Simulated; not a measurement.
**NaLiMg14O15 — Na-23 NMR of the central transition**

Cell: a Materials Project structure (computed, not necessarily an observed phase), taken as it stands.

Space group Pmm2 (No. 25); a = 4.2816, b = 8.6242, c = 8.5318 Å.

```
site  Wyckoff  site symmetry       x       y       z
  Na       1b            mm2  0.0000  0.5000  0.5036
  Li       1a            mm2  0.0000  0.0000  0.9776
 Mg3       1b            mm2  0.0000  0.5000  0.9980
 Mg4       1a            mm2  0.0000  0.0000  0.5222
 Mg5       2h            m..  0.5000  0.2452  0.0011
 Mg7       2h            m..  0.5000  0.2527  0.4988
 Mg9       1c            mm2  0.5000  0.0000  0.2457
Mg10       1d            mm2  0.5000  0.5000  0.2520
Mg11       1c            mm2  0.5000  0.0000  0.7611
Mg12       1d            mm2  0.5000  0.5000  0.7478
Mg13       2g            m..  0.0000  0.2733  0.2484
Mg15       2g            m..  0.0000  0.2506  0.7557
 O17       1b            mm2  0.0000  0.5000  0.2372
 O18       1a            mm2  0.0000  0.0000  0.7517
 O19       1b            mm2  0.0000  0.5000  0.7634
 O20       2h            m..  0.5000  0.2411  0.2497
 O22       2h            m..  0.5000  0.2468  0.7489
 O24       1c            mm2  0.5000  0.0000  0.0113
 O25       1d            mm2  0.5000  0.5000  0.0031
 O26       1c            mm2  0.5000  0.0000  0.4871
 O27       1d            mm2  0.5000  0.5000  0.4965
 O28       2g            m..  0.0000  0.2480  0.0076
 O30       2g            m..  0.0000  0.2277  0.4859
```

One atom of each set is listed.

All values are calculated (DFT, r2SCAN, plane waves and PAW, scalar-relativistic, 500 eV cutoff, Γ-centred 5×3×3 k-points, Fermi–Dirac smearing 0.02 eV), not measured.

Na-23 has I = 3/2 and Q = 104.0 mb (Pyykkö 2018); at 16.4 T its Larmor frequency is ν₀ = 184.8 MHz. Only the quadrupole interaction is simulated: positions count from each site's isotropic chemical shift, and J coupling is left out, as are shift anisotropy and dipolar coupling, which fast spinning averages.

Problem. Simulate the second-order pattern (fast magic-angle spinning, Gaussian broadening 0.6 kHz) of site Na (6 O at 2.14–2.35 Å).

Solution. The calculation gives C_Q = -5.70 MHz and η = 0.70, so ν_Q = 2.85 MHz and the centre of gravity lies at -27.7 ppm (-5.11 kHz).

offset (kHz), height and a bar:
```
   -12.55          0 
   -12.21          1 
   -11.87          4 #
   -11.54          8 ##
   -11.20          9 ###
   -10.86          9 ###
   -10.52         13 ####
   -10.18         19 ######
    -9.85         23 #######
    -9.51         24 #######
    -9.17         25 ########
    -8.83         26 ########
    -8.50         28 ########
    -8.16         29 #########
    -7.82         31 #########
    -7.48         34 ##########
    -7.14         38 ###########
    -6.81         51 ###############
    -6.47         84 #########################
    -6.13        100 ##############################
    -5.79         88 ##########################
    -5.46         80 ########################
    -5.12         81 ########################
    -4.78         89 ###########################
    -4.44         89 ###########################
    -4.10         75 ######################
    -3.77         63 ###################
    -3.43         56 #################
    -3.09         51 ###############
    -2.75         48 ##############
    -2.42         45 #############
    -2.08         42 #############
    -1.74         40 ############
    -1.40         38 ###########
    -1.06         36 ###########
    -0.73         34 ##########
    -0.39         28 ########
    -0.05         13 ####
     0.29          2 #
     0.62          0
```

At this cell the r2SCAN pressure is -5 GPa, so with r2SCAN the cell would shrink if it were relaxed. The entry's cell may itself be off.

Cost: the run behind this (31 atoms in its input) needed 77 s on one thread of Intel Xeon 6975P-C (Granite Rapids). Launch command: `dft run input.yaml --threads 1 --pin off --max-ram 2560MiB --backend cpu --events-out ev --progress --plain --runs-dir out`. The host was shared, and the program was a development build.
